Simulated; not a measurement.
**GaP: Hg on a Ga site**

All numbers are calculated (PBEsol, collinear spin where a state has unpaired electrons to hold, no spin-orbit coupling; PAW set soft_2, 420 eV, k-mesh 2×2×2 shifted by half a step), not measured.

The relaxed host crystal (Kohn–Sham gap 1.45 eV over the whole zone):

```
Ga P
1.0
     0.00000    2.71922    2.71922
     2.71922    0.00000    2.71922
     2.71922    2.71922    0.00000
Ga P
1 1
Direct
  0.00000 0.00000 0.00000
  0.25000 0.25000 0.25000
```

Supercell of 32 atoms, rows of the matrix [[1,-3,1],[1,1,-3],[1,1,1]] times the cell vectors; Hg on a Ga site at (0.000, 0.000, 0.000) in fractions of the cell above. Atoms are relaxed at the host's cell; charged cells sit in a uniform background.

The defect was relaxed in the charges 0, -1. Distances from the Hg atom (Å), by shell of the perfect crystal:

| shell | perfect crystal | state A | state B |
| --- | --- | --- | --- |
| 4 P | 2.35 | 2.48 | 2.47 |

| state | moment of the cell (μB) | moment on Hg (μB) | gap of the cell on the mesh (eV) | carriers |
| --- | --- | --- | --- | --- |
| A | 0.49 | 0.02 | 0.00 | in a band of the host or near its edge |
| B | 0.00 | 0.00 | 1.75 | none in the bands |

On this mesh the host's own supercell has a gap of 2.18 eV.

Question: Which state has which charge?

Answer: A has charge 0; B has charge -1.

Question: What do these numbers say about the valence and the carriers?

Answer: At charge 0 a carrier lies in a band of the host or at its edge (levels aligned by the semicore states), so it isn't shown to be bound to the defect (semilocal functionals spread carriers too far and can miss a bound one), and no level is taken from that state.

No formation energy is given for the neutral state, since the neutral cell holds a carrier in a band.

No transition between neighbouring charges can be given. Lowest charge for a Fermi level at mid gap: -1, at the conduction band bottom: -1 (among the charges 0, -1). With the Fermi level at the valence band top the state -1 costs 2.09 eV, and 1.36 eV with the Fermi level at mid gap, which lies 0.73 eV above the valence band top; atoms are taken from and to the elements' standard states.

Relaxed cell at charge -1:

```
GaP Hg_Ga charge -1
1.0
    -5.4384    5.4384   -5.4384
    -5.4384   -5.4384    5.4384
     5.4384    5.4384    5.4384
Hg Ga P
1 15 16
Direct
  0.2500 0.2500 0.5000
  0.0009 0.5035 0.5000
  0.0009 0.2500 0.7535
  0.7500 0.7500 0.5000
  0.7526 0.4991 0.7491
  0.7500 0.2500 0.0000
  0.5035 0.0009 0.5000
  0.4991 0.7526 0.7491
  0.4991 0.4991 0.0026
  0.5035 0.2500 0.2509
  0.2500 0.0009 0.7535
  0.2500 0.7500 0.0000
  0.2500 0.5035 0.2509
  0.9965 0.9965 0.9974
  0.9965 0.7474 0.2465
  0.7474 0.9965 0.2465
  0.9873 0.9873 0.2373
  0.7523 0.2500 0.2493
  0.7523 0.9993 0.5000
  0.5007 0.5007 0.2529
  0.5127 0.2500 0.5000
  0.5007 0.0029 0.7507
  0.2500 0.7523 0.2493
  0.2500 0.5127 0.5000
  0.2500 0.2500 0.7627
  0.2500 0.9993 0.0023
  0.9993 0.7523 0.5000
  0.0029 0.5007 0.7507
  0.9993 0.2500 0.0023
  0.7477 0.7477 0.7471
  0.7477 0.4971 0.9977
  0.4971 0.7477 0.9977
```

Caveats: semilocal functionals make gaps too small, which shifts levels too; small supercell, so energies and levels can be off by tenths of an eV; the atoms kept the symmetry of the start, so a distorted state could lie lower; the program doubts the potential alignment, as is usual in cells this small.

Run times: 6 of the runs behind this needed 1.1 to 62 s of wall time each (median 6 s), on 8 threads of Arm Neoverse V1. Of these: PBEsol cell relaxation (2 atoms), 1.4 s; PBEsol phonon run, 5.2 s; PBEsol single point (32 atoms), 6.7 s; PBEsol relaxation (2 runs, 32 atoms), 25 to 62 s each. Launch command: `dft run input.yaml --threads 8 --pin off --max-ram 16384MiB --backend cpu --events-out ev --progress --plain --runs-dir out`. The times give a sense of scale, and aren't a controlled comparison. The machines were shared, so the times are rough. The program was a development build.
